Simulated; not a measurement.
This log comes from an electronic-structure code, run on PbHfO3 (Pm-3m) from a database of computed structures. The starting cell comes from a relaxation with PBE.

Starting structure:
```
Hf Pb O
1.0
     4.16561    0.00000    0.00000
     0.00000    4.16561    0.00000
     0.00000    0.00000    4.16561
Hf Pb O
1 1 3
Direct
  0.50000 0.50000 0.50000
  0.00000 0.00000 0.00000
  0.00000 0.50000 0.50000
  0.50000 0.00000 0.50000
  0.50000 0.50000 0.00000
```

What the program printed (shortened):
```
Crystal: 5 atoms, lattice volume = 72.283 Å³
Basis set: ecut = 500 eV, 1839 PW (Γ)
Bands: 35, of which v1, the nominal top of the filled ones, is band 29 counted from 1 (28 counted from 0)
Symmetry: 48 space group operations
Space group: Pm-3m (ITA 221)
k-points: 20 of 216
preconditioner: auto → Resta (q_TF=auto, 2.630 Å⁻¹)  ε∞=4.5  [insulator: Δε(μ)=3.052 eV  σ=0.020 eV  ℏωp=32.7 eV]
relax step 1: F+E_penalty+E_count = -29365.43977109 eV  P = -4.116 GPa  Ω = 72.283 Å³
relax step 2: F+E_penalty+E_count = -29365.45746106 eV  P = +2.236 GPa  Ω = 69.691 Å³
relax step 3: F+E_penalty+E_count = -29365.46307703 eV  P = -0.089 GPa  Ω = 70.582 Å³
relax step 4: F+E_penalty+E_count = -29365.46309765 eV  P = -0.002 GPa  Ω = 70.547 Å³
relax step 5: F+E_penalty+E_count = -29365.46252336 eV  P = +0.006 GPa  Ω = 70.547 Å³  (SCF on a basis re-selected at this cell)
SCF converged after 6 iterations
Free energy (F): -29365.462523 eV
Fermi energy:    12.642597 eV
--- Stress (GPa, compression-positive) ---
        0.006136       0.000000       0.000000
        0.000000       0.006136       0.000000
        0.000000       0.000000       0.006136
  P = ⅓ Tr σ = 0.0061 GPa (0.061 kbar)
--- Relaxed structure (4 steps of the walk, 4 accepted, 1 SCFs on fresh bases) ---
  F+E_penalty+E_count = -29365.46252336 eV
  cell:  # Å, volume = 70.5471 Å³
    - [4.131995, 0.000000, 0.000000]
    - [0.000000, 4.131995, 0.000000]
    - [0.000000, 0.000000, 4.131995]
  atoms:
    - { symbol: Hf, position: [0.500000, 0.500000, 0.500000] }
    - { symbol: Pb, position: [0.000000, 0.000000, 0.000000] }
    - { symbol: O, position: [0.000000, 0.500000, 0.500000] }
    - { symbol: O, position: [0.500000, 0.000000, 0.500000] }
    - { symbol: O, position: [0.500000, 0.500000, 0.000000] }
```

Problem. Reconstruct the input.

Solution.
```yaml
crystal:
  # lattice and atoms as above
kpoints:
  mp_grid: { grid: [6, 6, 6] }
hamiltonian:
  xc: r2scan
scf:
  occupations: { method: fermi_dirac, width: 0.02 }
relax:
  f_tol: 0.005
  cell: {}
```
The cutoff of 500 eV is the one that these potentials recommend for a meta-GGA. The relax steps with a changing cell volume need the relax block with cell. The lines shown narrow the functional down without fixing it; this is the one that was run. Keys that aren't typed take their defaults; thresholds and the kind of smearing can't be read off these lines.

Command: `dft run input.yaml --threads 4 --pin off --max-ram 6451MiB --backend cpu --events-out ev --progress --plain --runs-dir out`. Wall time 10 s on 4 threads of Arm Neoverse V1, on a shared host, load about 0.4 per core; peak host memory 0.57 GiB.

No spin polarisation and no zero-point or thermal motion.
